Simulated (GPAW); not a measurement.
# TiAl3 (I4/mmm) in GPAW: relaxation of cell and atoms with PBE

Aim: the relaxation of cell and atoms of TiAl3 with PBE.

Program: GPAW 26.7.0. These are calculated values, not measurements. Logs are shortened: lines on timing, memory, paths and dates and some standing lists are left out, and cuts for length are marked. The log counts tension as positive stress, the text compression.

## (1) The crystal as given

It takes space group I4/mmm (No. 139, tetragonal). The conventional cell has a = 3.822 Å, b = 3.822 Å, c = 8.561 Å, α = 90.00°, β = 90.00°, γ = 90.00°. Ti (site symmetry 4/mmm) has 12 Al at 2.70 to 2.87 Å as nearest neighbours. Al (site symmetry -4m2) is surrounded by 8 Al at 2.70 to 2.87 Å and 4 Ti at 2.87 Å. Al (site symmetry 4/mmm) has 4 Ti at 2.70 Å and 8 Al at 2.87 Å as nearest neighbours.

The cell comes from a database or a generator and needn't be the stable form of this composition.

## (2) Relaxation of cell and atoms, PBE

run.py reads:

```python
from ase.filters import FrechetCellFilter
from ase.io import read, write
from ase.optimize import BFGS
from gpaw import GPAW, PW

atoms = read('TiAl3.cif')

calc = GPAW(mode=PW(600),
            xc='PBE',
            kpts={'size': (6, 6, 6), 'gamma': True},
            occupations={'name': 'fermi-dirac', 'width': 0.05},
            nbands=23,
            convergence={'density': 1e-06, 'energy': 1e-06, 'eigenstates': 1e-10},
            maxiter=150,
            txt='gpaw.txt')
atoms.calc = calc
opt = BFGS(FrechetCellFilter(atoms), trajectory='relax.traj', logfile='-')
done = opt.run(fmax=0.02, steps=40)
calc.write('gs.gpw')
write('result.traj', atoms)
print('Converged:', done)
print('Cell:', atoms.cell.cellpar().round(4))
print('Volume:', round(atoms.get_volume(), 4))
print(atoms.get_scaled_positions().round(5))
```

TiAl3.cif reads:

```cif
data_TiAl3
_cell_length_a 5.06248788
_cell_length_b 5.06248788
_cell_length_c 5.06248788
_cell_angle_alpha 135.64174460
_cell_angle_beta 135.64174460
_cell_angle_gamma 64.53469261
_space_group_name_H-M_alt 'P1'
_space_group_name_Hall 'P 1'
_space_group_IT_number 1
loop_
_space_group_symop_operation_xyz
'x,y,z'
loop_
_atom_site_label
_atom_site_type_symbol
_atom_site_symmetry_multiplicity
_atom_site_Wyckoff_symbol
_atom_site_fract_x
_atom_site_fract_y
_atom_site_fract_z
_atom_site_occupancy
Ti1 Ti 1 a 0.0000000000 0.0000000000 0.0000000000 1
Al1 Al 1 a 0.2500000000 0.7500000000 0.5000000000 1
Al2 Al 1 a 0.7500000000 0.2500000000 0.5000000000 1
Al3 Al 1 a 0.5000000000 0.5000000000 0.0000000000 1
```

Potentials or basis: GPAW PAW data sets (gpaw-data 1.2.1), pw.

The run is started by

```
> OMP_NUM_THREADS=1 python run.py
```

gpaw.txt:

```text
__  _  _
 | _ |_)|_||  |
 |__||  | ||/\| - 26.7.0

Input parameters:
  mode=PW(ecut=600.0),
  convergence={'density': 1e-06, 'energy': 1e-06, 'eigenstates': 1e-10},
  kpts=MonkhorstPack(size=(6, 6, 6), gamma=True),
  maxiter=150,
  nbands=23,
  occupations=Occupations(name='fermi-dirac', width=0.05),
  xc=XC(name='PBE')

Diagonalizing LCAO Hamiltonian
Converting LCAO to pw mode

           Al
              Al
                  Al
       Ti

Atoms  # Å, Bohr magnetons
|   | symbol |        x |         y |        z |    initial magnetic moments |
|---|--------|----------|-----------|----------|-----------------------------|
| 0 |     Ti | 0.000000 |  0.000000 | 0.000000 | ( 0.0000,  0.0000,  0.0000) |
| 1 |     Al | 1.088345 |  2.285323 | 1.351357 | ( 0.0000,  0.0000,  0.0000) |
| 2 |     Al | 2.531244 | -0.000000 | 1.351357 | ( 0.0000,  0.0000,  0.0000) |
| 3 |     Al | 3.619589 |  2.285323 | 0.000000 | ( 0.0000,  0.0000,  0.0000) |

Unit cell  # Å
| periodic |         x |         y |        z |  lengths |     angles |
|----------|-----------|-----------|----------|----------|------------|
|      yes |  5.062488 |  0.000000 | 0.000000 | 5.062488 | 135.641745 |
|      yes |  2.176690 |  4.570646 | 0.000000 | 5.062488 | 135.641745 |
|      yes | -3.619589 | -2.285323 | 2.702713 | 5.062488 |  64.534693 |

Number of symmetries: 16
Symmetry operations  # r_c * U_cc + t_c -> r_c
|    | kind |            matrix            |
|----|------|------------------------------|
|  0 |  σ   |  1, 1, 1,  0, 0,-1,  0,-1, 0 |
|  1 |  C4  |  1, 1, 1,  0, 0,-1, -1, 0, 0 |
|  2 |  E   |  1, 0, 0,  0, 1, 0,  0, 0, 1 |
|  3 |  σ   |  1, 0, 0,  0, 1, 0, -1,-1,-1 |
|  4 |  σ   |  0, 1, 0,  1, 0, 0,  0, 0, 1 |
|  5 |  C2  |  0, 1, 0,  1, 0, 0, -1,-1,-1 |
|  6 |  C2  |  0, 0, 1, -1,-1,-1,  1, 0, 0 |
|  7 |  S4  |  0, 0, 1, -1,-1,-1,  0, 1, 0 |
|  8 |  C4  |  0, 0,-1,  1, 1, 1,  0,-1, 0 |
|  9 |  σ   |  0, 0,-1,  1, 1, 1, -1, 0, 0 |
| 10 |  σ   |  0,-1, 0, -1, 0, 0,  1, 1, 1 |
| 11 |  C2  |  0,-1, 0, -1, 0, 0,  0, 0,-1 |
| 12 |  C2  | -1, 0, 0,  0,-1, 0,  1, 1, 1 |
| 13 |  i   | -1, 0, 0,  0,-1, 0,  0, 0,-1 |
| 14 |  S4  | -1,-1,-1,  0, 0, 1,  1, 0, 0 |
| 15 |  C2  | -1,-1,-1,  0, 0, 1,  0, 1, 0 |

BZ-sampling:
  Number of BZ points: 216
  Number of IBZ points: 30

  Monkhorst-Pack size: [6, 6, 6]
  Monkhorst-Pack shift: [0.08333333333333333, 0.08333333333333333, 0.08333333333333333]

K-points  # in reciprocal-cell coordinates
|     |                                coordinates |     weight |
|-----|--------------------------------------------|------------|
|   0 | (  0.00000000,   0.00000000,   0.00000000) | 0.00462963 |
|   1 | (  0.16666667,  -0.16666667,   0.00000000) | 0.01851852 |
|   2 | (  0.16666667,  -0.16666667,   0.16666667) | 0.01851852 |
|   3 | (  0.16666667,   0.00000000,   0.00000000) | 0.03703704 |
|   4 | (  0.16666667,   0.16666667,  -0.16666667) | 0.00925926 |
|   5 | (  0.33333333,  -0.33333333,   0.00000000) | 0.01851852 |
|   6 | (  0.33333333,  -0.33333333,   0.16666667) | 0.03703704 |
|   7 | (  0.33333333,  -0.33333333,   0.33333333) | 0.01851852 |
|   8 | (  0.33333333,  -0.16666667,   0.00000000) | 0.07407407 |
|   9 | (  0.33333333,  -0.16666667,   0.16666667) | 0.03703704 |
| ... |                                            |            |
|  29 | (  0.50000000,   0.50000000,   0.50000000) | 0.00462963 |
[... 141 lines left out ...]
Fermi level: 7.751
Eigenvalues  # (at kpt = [0.000, 0.000, 0.000])
| band index |      eig [eV] | occ [0-2] |
|------------|---------------|-----------|
|          0 |       -48.705 |     2.000 |
|        ... |               |           |
|          2 |       -25.037 |     2.000 |
|          3 |       -24.944 |     2.000 |
|          4 |        -2.396 |     2.000 |
|          5 |         4.870 |     2.000 |
|          6 |         5.095 |     2.000 |
|          7 |         6.314 |     2.000 |
[... 8 lines left out ...]
|         16 |        11.574 |     0.000 |
|         17 |        11.574 |     0.000 |
|        ... |               |           |
|         22 |        17.039 |     0.000 |

No gap
No difference between direct/indirect transitions

Stress tensor  # eV/Ang^3
|         x |         y |         z |
|-----------|-----------|-----------|
| -0.013821 | -0.000334 | -0.000000 |
| -0.000334 | -0.013502 | -0.000000 |
| -0.000000 | -0.000000 | -0.013291 |

Forces  # eV/Ang
|        x |        y |        z |
|----------|----------|----------|
|  0.00000 |  0.00000 |  0.00000 |  # Ti   0
|  0.00000 | -0.00000 | -0.00000 |  # Al   1
| -0.00000 |  0.00000 | -0.00000 |  # Al   2
|  0.00000 |  0.00000 |  0.00000 |  # Al   3

Interpolating wave functions to new cell

           Al
              Al
                  Al
       Ti

Atoms  # Å, Bohr magnetons
|   | symbol |        x |        y |        z |    initial magnetic moments |
|---|--------|----------|----------|----------|-----------------------------|
| 0 |     Ti | 0.000000 | 0.000000 | 0.000000 | ( 0.0000,  0.0000,  0.0000) |
| 1 |     Al | 1.089228 | 2.287067 | 1.352360 | ( 0.0000,  0.0000,  0.0000) |
| 2 |     Al | 2.533198 | 0.000047 | 1.352360 | ( 0.0000,  0.0000,  0.0000) |
| 3 |     Al | 3.622426 | 2.287114 | 0.000000 | ( 0.0000,  0.0000,  0.0000) |

Unit cell  # Å
| periodic |         x |         y |        z |  lengths |     angles |
|----------|-----------|-----------|----------|----------|------------|
|      yes |  5.066396 |  0.000095 | 0.000000 | 5.066396 | 135.643125 |
|      yes |  2.178456 |  4.574134 | 0.000000 | 5.066396 | 135.643125 |
|      yes | -3.622426 | -2.287114 | 2.704720 | 5.066396 |  64.532555 |

Number of symmetries: 16
Symmetry operations  # r_c * U_cc + t_c -> r_c
|    | kind |            matrix            |
|----|------|------------------------------|
|  0 |  σ   |  1, 1, 1,  0, 0,-1,  0,-1, 0 |
|  1 |  C4  |  1, 1, 1,  0, 0,-1, -1, 0, 0 |
|  2 |  E   |  1, 0, 0,  0, 1, 0,  0, 0, 1 |
|  3 |  σ   |  1, 0, 0,  0, 1, 0, -1,-1,-1 |
|  4 |  σ   |  0, 1, 0,  1, 0, 0,  0, 0, 1 |
|  5 |  C2  |  0, 1, 0,  1, 0, 0, -1,-1,-1 |
|  6 |  C2  |  0, 0, 1, -1,-1,-1,  1, 0, 0 |
|  7 |  S4  |  0, 0, 1, -1,-1,-1,  0, 1, 0 |
|  8 |  C4  |  0, 0,-1,  1, 1, 1,  0,-1, 0 |
|  9 |  σ   |  0, 0,-1,  1, 1, 1, -1, 0, 0 |
| 10 |  σ   |  0,-1, 0, -1, 0, 0,  1, 1, 1 |
| 11 |  C2  |  0,-1, 0, -1, 0, 0,  0, 0,-1 |
| 12 |  C2  | -1, 0, 0,  0,-1, 0,  1, 1, 1 |
| 13 |  i   | -1, 0, 0,  0,-1, 0,  0, 0,-1 |
| 14 |  S4  | -1,-1,-1,  0, 0, 1,  1, 0, 0 |
| 15 |  C2  | -1,-1,-1,  0, 0, 1,  0, 1, 0 |

BZ-sampling:
  Number of BZ points: 216
  Number of IBZ points: 30

  Monkhorst-Pack size: [6, 6, 6]
  Monkhorst-Pack shift: [0.08333333333333333, 0.08333333333333333, 0.08333333333333333]

K-points  # in reciprocal-cell coordinates
|     |                                coordinates |     weight |
|-----|--------------------------------------------|------------|
|   0 | (  0.00000000,   0.00000000,   0.00000000) | 0.00462963 |
|   1 | (  0.16666667,  -0.16666667,   0.00000000) | 0.01851852 |
|   2 | (  0.16666667,  -0.16666667,   0.16666667) | 0.01851852 |
|   3 | (  0.16666667,   0.00000000,   0.00000000) | 0.03703704 |
|   4 | (  0.16666667,   0.16666667,  -0.16666667) | 0.00925926 |
|   5 | (  0.33333333,  -0.33333333,   0.00000000) | 0.01851852 |
|   6 | (  0.33333333,  -0.33333333,   0.16666667) | 0.03703704 |
|   7 | (  0.33333333,  -0.33333333,   0.33333333) | 0.01851852 |
|   8 | (  0.33333333,  -0.16666667,   0.00000000) | 0.07407407 |
|   9 | (  0.33333333,  -0.16666667,   0.16666667) | 0.03703704 |
| ... |                                            |            |
|  29 | (  0.50000000,   0.50000000,   0.50000000) | 0.00462963 |
[... 140 lines left out ...]
Fermi level: 7.730
Eigenvalues  # (at kpt = [0.000, 0.000, 0.000])
| band index |      eig [eV] | occ [0-2] |
|------------|---------------|-----------|
|          0 |       -48.733 |     2.000 |
|        ... |               |           |
|          2 |       -25.065 |     2.000 |
|          3 |       -24.972 |     2.000 |
|          4 |        -2.406 |     2.000 |
|          5 |         4.850 |     2.000 |
|          6 |         5.076 |     2.000 |
|          7 |         6.297 |     2.000 |
[... 8 lines left out ...]
|         16 |        11.542 |     0.000 |
|         17 |        11.542 |     0.000 |
|        ... |               |           |
|         22 |        16.999 |     0.000 |

No gap
No difference between direct/indirect transitions

Stress tensor  # eV/Ang^3
|         x |         y |         z |
|-----------|-----------|-----------|
| -0.012198 | -0.000342 | -0.000000 |
| -0.000342 | -0.011873 | -0.000000 |
| -0.000000 | -0.000000 | -0.011657 |

Forces  # eV/Ang
|        x |       y |        z |
|----------|---------|----------|
| -0.00000 | 0.00000 | -0.00000 |  # Ti   0
|  0.00000 | 0.00000 | -0.00000 |  # Al   1
|  0.00000 | 0.00000 |  0.00000 |  # Al   2
|  0.00000 | 0.00000 | -0.00000 |  # Al   3

Interpolating wave functions to new cell

           Al
              Al
                  Al
       Ti

Atoms  # Å, Bohr magnetons
|   | symbol |         x |         y |         z |    initial magnetic moments |
|---|--------|-----------|-----------|-----------|-----------------------------|
| 0 |     Ti | -0.000000 | -0.000000 | -0.000000 | ( 0.0000,  0.0000,  0.0000) |
| 1 |     Al |  1.095908 |  2.300135 |  1.359843 | ( 0.0000,  0.0000,  0.0000) |
| 2 |     Al |  2.547869 |  0.000460 |  1.359843 | ( 0.0000,  0.0000,  0.0000) |
| 3 |     Al |  3.643777 |  2.300595 |  0.000000 | ( 0.0000,  0.0000,  0.0000) |

Unit cell  # Å
| periodic |         x |         y |        z |  lengths |     angles |
|----------|-----------|-----------|----------|----------|------------|
|      yes |  5.095738 |  0.000919 | 0.000000 | 5.095738 | 135.655091 |
|      yes |  2.191816 |  4.600270 | 0.000000 | 5.095738 | 135.655091 |
|      yes | -3.643777 | -2.300595 | 2.719687 | 5.095738 |  64.514022 |

Number of symmetries: 16
Symmetry operations  # r_c * U_cc + t_c -> r_c
|    | kind |            matrix            |
|----|------|------------------------------|
|  0 |  σ   |  1, 1, 1,  0, 0,-1,  0,-1, 0 |
|  1 |  C4  |  1, 1, 1,  0, 0,-1, -1, 0, 0 |
|  2 |  E   |  1, 0, 0,  0, 1, 0,  0, 0, 1 |
|  3 |  σ   |  1, 0, 0,  0, 1, 0, -1,-1,-1 |
|  4 |  σ   |  0, 1, 0,  1, 0, 0,  0, 0, 1 |
|  5 |  C2  |  0, 1, 0,  1, 0, 0, -1,-1,-1 |
|  6 |  C2  |  0, 0, 1, -1,-1,-1,  1, 0, 0 |
|  7 |  S4  |  0, 0, 1, -1,-1,-1,  0, 1, 0 |
|  8 |  C4  |  0, 0,-1,  1, 1, 1,  0,-1, 0 |
|  9 |  σ   |  0, 0,-1,  1, 1, 1, -1, 0, 0 |
| 10 |  σ   |  0,-1, 0, -1, 0, 0,  1, 1, 1 |
| 11 |  C2  |  0,-1, 0, -1, 0, 0,  0, 0,-1 |
| 12 |  C2  | -1, 0, 0,  0,-1, 0,  1, 1, 1 |
| 13 |  i   | -1, 0, 0,  0,-1, 0,  0, 0,-1 |
| 14 |  S4  | -1,-1,-1,  0, 0, 1,  1, 0, 0 |
| 15 |  C2  | -1,-1,-1,  0, 0, 1,  0, 1, 0 |

BZ-sampling:
  Number of BZ points: 216
  Number of IBZ points: 30

  Monkhorst-Pack size: [6, 6, 6]
  Monkhorst-Pack shift: [0.08333333333333333, 0.08333333333333333, 0.08333333333333333]

K-points  # in reciprocal-cell coordinates
|     |                                coordinates |     weight |
|-----|--------------------------------------------|------------|
|   0 | (  0.00000000,   0.00000000,   0.00000000) | 0.00462963 |
|   1 | (  0.16666667,  -0.16666667,   0.00000000) | 0.01851852 |
|   2 | (  0.16666667,  -0.16666667,   0.16666667) | 0.01851852 |
|   3 | (  0.16666667,   0.00000000,   0.00000000) | 0.03703704 |
|   4 | (  0.16666667,   0.16666667,  -0.16666667) | 0.00925926 |
|   5 | (  0.33333333,  -0.33333333,   0.00000000) | 0.01851852 |
|   6 | (  0.33333333,  -0.33333333,   0.16666667) | 0.03703704 |
|   7 | (  0.33333333,  -0.33333333,   0.33333333) | 0.01851852 |
|   8 | (  0.33333333,  -0.16666667,   0.00000000) | 0.07407407 |
|   9 | (  0.33333333,  -0.16666667,   0.16666667) | 0.03703704 |
| ... |                                            |            |
|  29 | (  0.50000000,   0.50000000,   0.50000000) | 0.00462963 |
[... 141 lines left out ...]
Fermi level: 7.569
Eigenvalues  # (at kpt = [0.000, 0.000, 0.000])
| band index |      eig [eV] | occ [0-2] |
|------------|---------------|-----------|
|          0 |       -48.943 |     2.000 |
|        ... |               |           |
|          2 |       -25.270 |     2.000 |
|          3 |       -25.178 |     2.000 |
|          4 |        -2.477 |     2.000 |
|          5 |         4.700 |     2.000 |
|          6 |         4.938 |     2.000 |
|          7 |         6.171 |     2.000 |
[... 8 lines left out ...]
|         16 |        11.301 |     0.000 |
|         17 |        11.301 |     0.000 |
|        ... |               |           |
|         22 |        16.708 |     0.000 |

No gap
No difference between direct/indirect transitions

Stress tensor  # eV/Ang^3
|         x |         y |         z |
|-----------|-----------|-----------|
| -0.000543 | -0.000378 | -0.000000 |
| -0.000378 | -0.000183 | -0.000000 |
| -0.000000 | -0.000000 |  0.000056 |

Forces  # eV/Ang
|        x |        y |        z |
|----------|----------|----------|
|  0.00000 |  0.00000 | -0.00000 |  # Ti   0
| -0.00000 | -0.00000 | -0.00000 |  # Al   1
|  0.00000 |  0.00000 | -0.00000 |  # Al   2
| -0.00000 |  0.00000 | -0.00000 |  # Al   3

# Writing to gs.gpw (mode='')
```

Wall time 1.8 min (1 thread of Arm Neoverse V2, shared host); peak memory 0.27 GiB.

Results:

```
Free energy                            : -19.4750 eV
Relaxed volume                         : 15.94 Å³/atom
Relaxed cell                           : a = 5.096 Å, b = 5.096 Å, c = 5.096 Å, α = 135.66°, β = 135.66°, γ = 64.51°
Space group after relaxing (to 0.05 Å) : I4/mmm (No. 139)
Energy gained by relaxing              : 2.5 meV/atom
Ionic steps                            : 3
Pressure after relaxing                : 0.0 GPa
Band gap on the k mesh                 : none (metal or under the smearing width)
```

Step by step:
| step | energy change (eV) | largest force (eV/Å) | pressure (GPa) | volume (Å³) |
| --- | --- | --- | --- | --- |
| 1 | 0.0000 | 0.0000 | 2.17 | 62.54 |
| 2 | -0.0021 | 0.0000 | 1.91 | 62.68 |
| 3 | -0.0100 | 0.0000 | 0.04 | 63.75 |

Final structure:
```yaml
crystal:
  lattice:
    - [5.09574, 0.00092, 0.00000]
    - [2.19182, 4.60027, 0.00000]
    - [-3.64378, -2.30059, 2.71969]
  atoms:
    - { symbol: Ti, position: [0.00000, 0.00000, 0.00000] }
    - { symbol: Al, position: [0.25000, 0.75000, 0.50000] }
    - { symbol: Al, position: [0.75000, 0.25000, 0.50000] }
    - { symbol: Al, position: [0.50000, 0.50000, 0.00000] }
```

Levels at points of the mesh, in eV from the Fermi level:
```
           k point  band 9  band 10  band 11  band 12  band 13  band 14
(0.00, 0.00, 0.00)   -1.22    -1.22     0.80     1.68     1.68     2.22
(0.50, 0.00, 0.50)   -1.07    -0.26     0.49     1.76     2.05     2.66
(0.50, 0.50, 0.00)   -2.72    -2.21    -0.99     1.72     1.89     2.65
(0.50, 0.50, 0.50)   -0.95    -0.23     0.69     0.69     0.91     3.03
```

Caveat: the k mesh is coarse (spacing up to 0.39 Å⁻¹), so the values aren't converged; the real-space grid changes only in steps as the cell moves.
